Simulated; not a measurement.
MgO: the effect of functional

The system is MgO.

```
Mg O
1.0
     3.28559    0.00000    0.00000
    -1.64279    2.84540    0.00000
     0.00000    0.00000    4.94944
Mg O
2 2
Direct
  0.66667 0.33333 0.50216
  0.33333 0.66667 0.00216
  0.66667 0.33333 0.90244
  0.33333 0.66667 0.40244
```

Measurements of this composition are mostly on another form, of space group No. 225.

The cell isn't the ideal one: volume scaled by 0.98.

Alike in all runs:

- Program: an electronic-structure code
- Task: single point
- Potentials or basis: all-electron LAPW, scalar-relativistic
- Basis error allowed: 0.002 eV/atom
- k mesh: 9 × 9 × 6
- Occupations: fermi-dirac, width 0.05 eV
- Spin: no spin polarisation

```tsv
functional	cutoff	gap on the mesh (eV)	pressure (GPa)
LDA	337 eV (chosen from the basis error)	3.47	-1.7
PBEsol	337 eV (chosen from the basis error)	3.46	2.9
r2SCAN	338 eV (chosen from the basis error)	?	?
```

Question: What does the run with functional r2SCAN give?

Answer: gap on the mesh 4.26 eV; pressure 2.0 GPa.

Caveats: an odd mesh through Γ misses points on the zone boundary, where band edges often lie.

Wall time of the runs with 4 atoms in the input: LDA single point, 11 s; PBEsol single point, 11 s; r2SCAN single point, 14 s. They ran on 2 threads of AMD EPYC 7R43 (Zen 3). Each time covers all that its run computed. The hosts were shared with other jobs. The program was a development build.
